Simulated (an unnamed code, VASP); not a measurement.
**ZrB in VASP and in the unnamed code**

```xyz
2
Lattice="0.0000 2.3250 2.3250 2.3250 0.0000 2.3250 2.3250 2.3250 0.0000" Properties=species:S:1:pos:R:3 pbc="T T T"
Zr    0.0327    0.0060    0.0193
B     2.3402    2.3660    2.3105
```

Change from the starting cell: atoms moved at random, drawn with an rms of 0.05 Å.

Alike in both runs: task single point; functional PBEsol; k mesh 10 × 10 × 10; occupations fermi-dirac, width 0.05 eV; no spin polarisation.

|  | VASP | unnamed code |
| --- | --- | --- |
| version | VASP 6.6.1 | unnamed code |
| potentials or method | VASP PAW PBE potentials, release 64 (Zr_sv, B) | unnamed-code PAW |
| plane-wave cutoff (eV) | 520 | 420 |
| valence electrons in the cell | 15 | 15 |

```tsv
	VASP	unnamed code	unnamed code less VASP
gap on the k mesh at the Fermi level (eV)	none	none	-
pressure (GPa)	29.6	29.3	-0.30
largest component of the traceless stress (GPa)	0.16	0.16	-0.001
rms of the force components (eV/Å)	0.292	0.291	-0.0011
```

Atom by atom the forces differ by 0.001 eV/Å (rms over components). A gap of «none» marks a metal or a gap that the smearing closes.

Caveats: the PAW data sets were made with another functional, which shifts forces and pressure a little (VASP); the PAW data sets come from PBE, with cores solved anew for the run's functional, which leaves a small shift of forces and pressure (unnamed code).

Time and hardware:

|  | VASP | unnamed code |
| --- | --- | --- |
| wall time | not given | 18 s |
| run on | 1 core | 1 thread |
| processor | AMD EPYC 7R43 (Zen 3) | Intel Xeon at 2.3 GHz |
| launch command | `mpirun -np 1 vasp_std > vasp.out` | `dft run input.yaml --threads 1 --pin off --max-ram 3584MiB --backend cpu --events-out ev --progress --plain --runs-dir out` |

Each time is that of a single run on a host shared with other jobs, which can slow it. A time includes anything else that the run computed. The unnamed code was a development build.
